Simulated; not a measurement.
Method: DFT PBE, scalar-relativistic, plane waves, PAW. Settings: cutoff 420 eV, Γ-centred meshes spaced at most about 0.3 Å⁻¹, and about 0.25 Å⁻¹ or finer for metals (2π included), Gaussian smearing. Spin is collinear in cells that carry moments; the others ran without spin or lost their moments.

Temperature and zero-point effects are left out.

Problem. Which of these relaxed structures of AlIn2N3 is the lowest in energy?
A.
(no moments)
```cif
data_structure
_symmetry_space_group_name_H-M 'Cmc2_1'
_symmetry_Int_Tables_number 36
_cell_length_a 10.2907
_cell_length_b 5.9228
_cell_length_c 5.5002
_cell_angle_alpha 90.000
_cell_angle_beta 90.000
_cell_angle_gamma 90.000
_cell_volume 335.23
loop_
_atom_site_label
_atom_site_type_symbol
_atom_site_symmetry_multiplicity
_atom_site_Wyckoff_symbol
_atom_site_fract_x
_atom_site_fract_y
_atom_site_fract_z
_atom_site_occupancy
Al1 Al 4 a 0.00000 0.65886 0.48922 1
In1 In 8 b 0.66190 0.67352 0.48725 1
N1 N 8 b 0.65107 0.68186 0.88539 1
N2 N 4 a 0.00000 0.63171 0.83750 1
```

B.
(parallel moments up to 0.5 μB)
```cif
data_structure
_symmetry_space_group_name_H-M 'R-3m:H'
_symmetry_Int_Tables_number 166
_cell_length_a 5.7837
_cell_length_b 5.7837
_cell_length_c 8.2212
_cell_angle_alpha 90.000
_cell_angle_beta 90.000
_cell_angle_gamma 120.000
_cell_volume 238.16
loop_
_atom_site_label
_atom_site_type_symbol
_atom_site_symmetry_multiplicity
_atom_site_Wyckoff_symbol
_atom_site_fract_x
_atom_site_fract_y
_atom_site_fract_z
_atom_site_occupancy
Al1 Al 3 a 0.00000 0.00000 0.00000 1
In1 In 6 c 0.33333 0.66667 0.32589 1
N1 N 9 d 0.83333 0.16667 0.16667 1
```

C.
(no moments)
```cif
data_structure
_symmetry_space_group_name_H-M 'Imm2'
_symmetry_Int_Tables_number 44
_cell_length_a 3.3914
_cell_length_b 10.2568
_cell_length_c 4.8381
_cell_angle_alpha 90.000
_cell_angle_beta 90.000
_cell_angle_gamma 90.000
_cell_volume 168.29
loop_
_atom_site_label
_atom_site_type_symbol
_atom_site_symmetry_multiplicity
_atom_site_Wyckoff_symbol
_atom_site_fract_x
_atom_site_fract_y
_atom_site_fract_z
_atom_site_occupancy
Al1 Al 2 a 0.00000 0.00000 0.87704 1
In1 In 4 d 0.50000 0.16310 0.37679 1
N1 N 2 b 0.50000 0.00000 0.67151 1
N2 N 4 d 0.00000 0.15235 0.09984 1
```

Solution. A. The next of these, C, lies 35 meV/atom higher. Forms: A Cmc2_1; C Imm2; B R-3m. Counting N atoms around Al and In (those within 1.25 times the shortest such distance or 1.15 times the sum of covalent radii, 1.27 where that leaves under three): A has Al 4, In 4; C has Al 4, In 4; B has Al 6, In 3. Origin: A, reached from a Materials Project cell; B, invented; C, invented, then shaken at random and relaxed again.

Another magnetic order may lie lower. Cells relaxed within their symmetry can be saddle points. Some structure types and database cells were kept out of the candidates from the start, so a known form may be missing.
